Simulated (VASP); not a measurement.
# ZrS₂: relaxation with set parts of the cell free, by free to move

ZrS₂, P1 (no. 1), 3 atoms in the cell. PBE, constrained relaxation; PAW potentials Zr_sv, S (PBE set).

| Free to move | Volume (Å³/atom) | Pressure in a fresh run at the final cell (GPa) | Pressure printed at the end of the relaxation (GPa) | Ionic steps, all stages | Electronic steps, all stages |
|---|---|---|---|---|---|
| atoms | 24.148 | -0.42 | -0.42 | 11 | 79 |
| atoms, shape and volume | 24.852 | 0.01 | 0.01 | 32 | 203 |
| atoms and shape at fixed volume | 24.148 | 0.30 | 0.30 | 15 | 107 |
| shape alone | 24.148 | -0.80 | -0.80 | 11 | 77 |
| shape and volume | 23.919 | -0.01 | 0.00 | 13 | 90 |
| volume alone | 23.885 | -0.01 | -0.01 | 5 | 55 |
| atoms and volume | 23.871 | 0.01 | 0.01 | 17 | 113 |
| atoms and the z components of the lattice | 25.126 | -0.67 | -0.64 | 18 | 135 |
| atoms and the x and y components of the lattice | 23.852 | 0.19 | 0.19 | 16 | 108 |
| atoms and the y and z components of the lattice | 25.086 | -0.14 | -0.15 | 45 | 291 |

Limits: the start was distorted on purpose (random strain, atoms moved at random), so the space group given is the start's and not the crystal's; the crystal is layered and the functional holds no dispersion, so the layer spacing and the volume aren't physical.

## Input of the first row

INCAR.step1:
```
SYSTEM = ZrS2
PREC     = Accurate       ! precision mode
ENCUT    = 350            ! plane-wave cutoff, eV
EDIFF    = 1E-6           ! SCF threshold, eV
ISMEAR   = 0              ! smearing method
SIGMA    = 0.05           ! smearing width, eV
LREAL    = .FALSE.        ! projectors in reciprocal space
LASPH    = .TRUE.         ! aspherical terms in the spheres
NELM     = 100            ! most SCF steps
ALGO     = Normal         ! electronic algorithm
LWAVE    = .FALSE.        ! write WAVECAR
LCHARG   = .FALSE.        ! write CHGCAR
IBRION   = 2              ! ionic algorithm
NSW      = 80             ! ionic steps
ISIF     = 2              ! what is computed and relaxed
EDIFFG   = -0.01          ! ionic threshold
POTIM    = 0.5            ! step
ISYM     = 0            
KPAR     = 4             
```

INCAR.step3, as INCAR.step1 but for:
```
- IBRION = 2
- NSW = 80
- EDIFFG = -0.01
- POTIM = 0.5
+ NSW = 0
```

KPOINTS:
```
k-points
0
Gamma
  5 5 3
```

POSCAR.step1:
```
ZrS2
1.0
    3.7041390000     -0.0088880000     -0.0038120000
   -1.8597670000      3.2302180000      0.0183290000
   -0.0062380000      0.0310360000      6.0631010000
Zr S
1 2
Direct
    0.0109350000      0.0007550000     -0.0003820000
    0.3242430000      0.6686310000      0.2384140000
    0.6648220000      0.3306140000      0.7619690000
```

POSCAR.step3:
```
ZrS2
1.0
    3.7041390000     -0.0088880000     -0.0038120000
   -1.8597670000      3.2302180000      0.0183290000
   -0.0062380000      0.0310360000      6.0631010000
Zr S
1 2
Direct
    0.0000725797      0.0000511956      0.0000112524
    0.3308845125      0.6614301192      0.2359714344
    0.6690429078      0.3385186852      0.7640183132
```

Commands (each step's output is kept before the next begins):
```
cat potpaw_PBE.64/Zr_sv/POTCAR potpaw_PBE.64/S/POTCAR > POTCAR
cp INCAR.step1 INCAR
cp POSCAR.step1 POSCAR
mpirun -np 4 vasp_std > vasp.out
cp CONTCAR POSCAR
mpirun -np 4 vasp_std > vasp.out
cp CONTCAR POSCAR
cp INCAR.step3 INCAR
cp POSCAR.step3 POSCAR
mpirun -np 4 vasp_std > vasp.out
```

Changes of the last row against the first:
```
(steps 1 and 2)
- ISIF = 2
+ ISIF = 3
+ LATTICE_CONSTRAINTS = .FALSE. .TRUE. .TRUE.
```

VASP 6.6.1 took 49 s on 4 cores (AMD EPYC 9R45 (Zen 5)), a shared host.
